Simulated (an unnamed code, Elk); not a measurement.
## YbSb: Fourier components of the all-electron density

```
CELL_PARAMETERS angstrom
0.00000 2.96100 2.96100
2.96100 0.00000 2.96100
2.96100 2.96100 0.00000
ATOMIC_POSITIONS crystal
Yb 0.00000 0.00000 0.00000
Sb 0.50000 0.50000 0.50000
```

Atoms are numbered in the order listed.

The conventional cell has a = 5.922 Å, b = 5.922 Å, c = 5.922 Å, α = 90.00°, β = 90.00°, γ = 90.00°. Yb (atom 1) has 6 Sb at 2.96 Å as nearest neighbours. Sb (atom 2) has 6 Yb at 2.96 Å as nearest neighbours.

The geometry is COD entry 9008773, unchecked; take it as a test cell.

Where the f shell is localised, expect the real compound to differ from this run without U.

Spin–orbit coupling is left out, though it moves levels of the heavy atoms by tenths of an eV or more.

The calculation used DFT, PBE, all-electron APW+lo, Dirac cores, scalar-relativistic bands (Elk 11.2.3 with local patches).

Settings: a Γ-centred 10×10×10 k mesh, Fermi–Dirac smearing of 0.0272 eV, R·Kmax = 8 on the mean sphere radius, lmax = 10, no spin polarisation; the unnamed code's LAPW agrees with Elk's plain run of this crystal in finding no gap (where the two part, Elk's levels and gaps are left out).

|F| is in electrons for the cell listed above (2 atoms), for atoms at rest (no thermal factor, no anomalous dispersion); h k l refer to that cell's reciprocal vectors, one member of each set of equal d and |F|.

```tsv
h k l	count	d (Å)	sin θ/λ (1/Å)	F modulus (e)
0 1 0	8	3.4191	0.146	?
0 1 1	6	2.9610	0.169	104.14
2 1 1	12	2.0937	0.239	95.01
0 1 2	24	1.7856	0.280	17.18
2 0 0	8	1.7095	0.292	88.42
0 2 2	6	1.4805	0.338	?
1 -2 0	24	1.3586	0.368	15.60
1 2 3	24	1.3242	0.378	78.93
2 3 3	24	1.2088	0.414	75.20
3 1 3	24	1.1397	0.439	14.51
0 3 0	8	1.1397	0.439	14.48
2 2 4	12	1.0469	0.478	?
```

Q: Fill in the row 2 2 4.

A: |F| = 69.17 e.

Q: Fill in the row 0 2 2.

A: |F| = 83.38 e.

Q: Fill in the row 0 1 0.

A: |F| = 18.36 e.

Q: What is F(000)?

A: The number of electrons in the cell, 121.

Wall times with 2 atoms in the input: unnamed code, 47 s, on one thread (processor not recorded). The unnamed code was a development build.
